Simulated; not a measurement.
## KRb2ScF6: ⁴¹K NMR of the central transition

Cell: a computed structure from the Materials Project (it need not be an observed phase), atoms as given.

Space group P2_1/c (No. 14); a = 6.3073, b = 6.3691, c = 10.9402 Å, β = 125.09°.

```csv
site,Wyckoff,site symmetry,x,y,z
K,2d,-1,0.5000,0.0000,0.5000
Rb,4e,1,0.7567,0.5336,0.7499
Sc,2a,-1,0.0000,0.0000,0.0000
F9,4e,1,0.1406,0.2434,0.4601
F13,4e,1,0.7759,0.3154,0.5325
F17,4e,1,0.2880,0.0227,0.2198
```

One atom of each set is listed.

Computed with an electronic-structure code: DFT, PBE, plane waves and PAW, scalar-relativistic, 420 eV cutoff, Γ-centred 5×4×3 k-points, Fermi–Dirac smearing 0.02 eV.

⁴¹K has I = 3/2 and Q = 73.40 mb (Pyykkö 2018); at 16.4 T its Larmor frequency is ν₀ = 17.9 MHz. Only the quadrupole interaction is simulated: positions count from each site's isotropic chemical shift, and J coupling is left out, as are shift anisotropy and dipolar coupling, which fast spinning averages.

Task: What does the ⁴¹K spectrum (fast magic-angle spinning) show for each site?

Result: 

```tsv
site	first shell	C_Q (MHz)	η	P_Q (MHz)	δ_QIS (ppm)	breadth (kHz)
K	6 F at 2.55–2.57 Å	0.600	0.61	0.636	-31.5	1.31
```

δ_QIS = −(ν_Q²/30ν₀²)[I(I+1) − 3/4](1 + η²/3) × 10⁶ ppm with ν_Q = 3|C_Q|/[2I(2I−1)]; it falls as 1/B₀² in ppm, and the breadth as 1/B₀ in kHz.

The run took 81 s of wall time (81 s of CPU time) and 0.98 GiB at its peak, on 1 thread of Arm Neoverse V1 (aarch64; 8 cores open to the job, memory cap 2.5 GiB, no GPU), a shared host with a load of 0.6 a core.
